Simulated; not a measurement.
## What DFT gives for LiGaS$_{2}$

```
CELL_PARAMETERS angstrom
6.61918 0.00000 0.00000
0.00000 7.99071 0.00000
0.00000 0.00000 6.31857
ATOMIC_POSITIONS crystal
Ga 0.07347 0.87402 0.62281
Ga 0.92653 0.12598 0.12281
Ga 0.42653 0.37402 0.12281
Ga 0.57347 0.62598 0.62281
Li 0.41700 0.87700 0.11600
Li 0.58300 0.12300 0.61600
Li 0.08300 0.37700 0.61600
Li 0.91700 0.62300 0.11600
S 0.06620 0.88360 0.98940
S 0.93380 0.11640 0.48940
S 0.43380 0.38360 0.48940
S 0.56620 0.61640 0.98940
S 0.90560 0.63670 0.50800
S 0.09440 0.36330 0.00800
S 0.59440 0.13670 0.00800
S 0.40560 0.86330 0.50800
```

Level: r2SCAN, no spin polarisation; 500 eV; 4×4×4 Γ-centred mesh; fermi-dirac occupations (width 0.1 eV); the program, fixed geometry.

Electronic structure: The gap is 3.40 eV, direct at the points sampled.
Stress: The pressure is -2.4 GPa (compression positive), so with the atoms held at these fractions the cell would first shrink.
Formation energy: -1.19 eV an atom against the elements' usual phases (free molecules for gases, crystals otherwise, with no correction for O₂ or N₂), so it is bound against them; other compounds may still compete. Relaxing would lower it.
Charges: Bader charges in e: Li +0.89, Ga +1.33, S -1.11. In the mean Ga gives up most and S takes most.

Origin: a database entry at a rescaled volume.

Time and hardware: the run behind this (16 atoms in its input) took 5.1 min on one thread (processor not recorded). The program was a development build.
